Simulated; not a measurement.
Cu2Se, one cell by several methods

```
Cu Se
1.0
     0.00000    2.89227    2.89227
     2.89227    0.00000    2.89227
     2.89227    2.89227    0.00000
Cu Se
2 1
Direct
  0.50000 0.50000 0.50000
  0.75000 0.75000 0.75000
  0.00000 0.00000 0.00000
```

Atoms are numbered in the order listed.

The cell is the one relaxed in the Materials Project (mp-22297), not relaxed further here; entries there can be hypothetical.

Methods: DFT, PBEsol, PAW with the program's default frozen-core files, scalar-relativistic; DFT, PBEsol, all-electron PAW with datasets made for the crystal, scalar-relativistic; DFT, PBEsol, all-electron LAPW, scalar-relativistic.

For PAW: a Γ-centred 10×10×10 k mesh, Fermi–Dirac smearing of 0.03 eV, cutoff 420 eV, no spin polarisation; the PAW files were made with PBE, and the program remakes their frozen cores for this functional. The crystal-made all-electron datasets (AE datasets) take a cutoff of 300 eV at this cell. LAPW targets a basis error of 0.5 meV/atom. The runs share mesh, smearing and spin set-up. Plane-wave (PAW) pressures include the program's estimate of the Pulay term.

Stress and pressure are positive in compression.

Levels count from the Fermi level.

```csv
quantity,PAW,AE datasets,LAPW
pressure (GPa),-4.56,-4.55,-4.55
highest filled level at K (eV),-1.377,-1.376,-1.376
lowest empty level at K (eV),1.060,1.060,1.060
highest filled level at X (eV),-0.113,-0.111,-0.111
lowest empty level at X (eV),3.578,3.577,3.577
highest filled level at W (eV),-1.576,-1.576,-1.576
lowest empty level at W (eV),2.666,2.667,2.667
```

PAW's pressure differs from the LAPW value by about 0.01 GPa or less.

Cost: 3 timed runs behind this (inputs of 3 atoms) took 34 to 71 s of wall time each, on one thread (processor not recorded). Launch command: `dft run input.yaml --threads 1 --pin off --max-ram 3072MiB --backend cpu --events-out ev --progress --plain --runs-dir out`. The program was a development build.
